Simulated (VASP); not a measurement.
Input of a VASP 6.6.1 run:

INCAR

```
SYSTEM = MgSb
PREC = Accurate
ENCUT = 520
EDIFF = 1E-6
ISMEAR = 0
SIGMA = 0.15
LREAL = .FALSE.
LASPH = .TRUE.
NELM = 100
ALGO = Normal
ISIF = 2
LWAVE = .FALSE.
LCHARG = .FALSE.
GGA = PS
NBANDS = 10
```

KPOINTS

```
Automatic mesh
0
G
  15 15 12
  0 0 0
```

POSCAR

```
MgSb
1.0
    3.6963710873      0.0000000000      0.0000000000
   -1.8481855437      3.2011512634      0.0000000000
    0.0000000000      0.0000000000      4.2079104400
Mg Sb
1 1
Direct
    0.0000000000      0.0000000000      0.0000000000
    0.6666666667      0.3333333333      0.5000000000
```

Potentials or basis: VASP PAW PBE potentials, release 64 (Mg, Sb).

Run with:

```sh
$ cat potpaw_PBE.64/Mg/POTCAR potpaw_PBE.64/Sb/POTCAR > POTCAR
$ mpirun -np 1 vasp_std > vasp.out
```

Estimate the pressure.

-0.1 GPa.

Estimate the band gap on the k mesh.

none (metal or under the smearing width).

Stress tensor (GPa, compression positive):
```
-0.57  0.00  0.00
 0.00 -0.57  0.00
 0.00  0.00  0.92
```

Caveat: the PAW data sets were made with another functional, which shifts forces and pressure a little. Spin-orbit coupling is left out, which matters for the levels of Sb.

Cost: the PBEsol single point behind this (2 atoms in its input) took 45 s on one MPI rank of Intel Xeon Platinum 8375C (Ice Lake). The host was shared with other jobs.
